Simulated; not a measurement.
## Zn on a Ga site in GaN

Level of theory: DFT PBE, scalar-relativistic, plane waves, PAW. Settings: 420 eV cutoff, 2×2×2 k-mesh, shifted by half a step, Gaussian smearing of 0.01 eV, collinear spin in charge 0 alone.

Host crystal, relaxed:

```
Ga N
1.0
     3.21837    0.00000    0.00000
    -1.60919    2.78719    0.00000
     0.00000    0.00000    5.24317
Ga N
2 2
Direct
  0.66667 0.33333 0.49913
  0.33333 0.66667 0.99913
  0.66667 0.33333 0.87587
  0.33333 0.66667 0.37587
```

Supercell of 36 atoms, rows in host cell vectors: 1 2 -1; 1 -1 -1; -2 -1 -1. Atoms relax at the host's cell from a start displaced at random by 0.06 Å near the defect, so other minima may exist. The cell is small, so energies carry finite-size errors of tenths of an eV. The host's Kohn–Sham gap is 1.71 eV. Atoms are taken from and returned to the elements' standard states. Charged cells are corrected for image charges with the computed static dielectric tensor (mean 10.9) and aligned with the host's potential at far atoms (alignment terms reach 0.06 eV). No band-filling term is added, and the Fermi level counts from the host's valence band top.

Defect: Zn on a Ga site at (0.667, 0.333, 0.499) of the host cell.

Q: What is the formation energy of the neutral defect?

A: 2.35 eV.

Q: Does the neutral defect carry a moment, and how do its surroundings relax?

A: It changes the cell's moment by 1.00 μB. The nearest neighbours before are 3 N at 1.97 Å, 1 N at 1.98 Å; after relaxation the atoms near the site are 1 N at 2.01 Å, 3 N at 2.04 Å; the largest move is 0.06 Å.

Q: Charges 0, -1 were computed. Which is stable where in the gap?

A: Among the charges computed the stable one is 0 at the valence band top, changing to -1 at 0.26 eV. In charge 0 the cell has partly filled bands: a level of the defect may be part filled, the carrier may sit in the host's bands, or levels may cross between the k points, so transitions that involve it are doubtful. Levels between neighbouring charges: (0/-1) 0.26 eV.

Cost: 3 runs of about 38 core-minutes in all, on AMD EPYC (Zen 3) (shared hosts).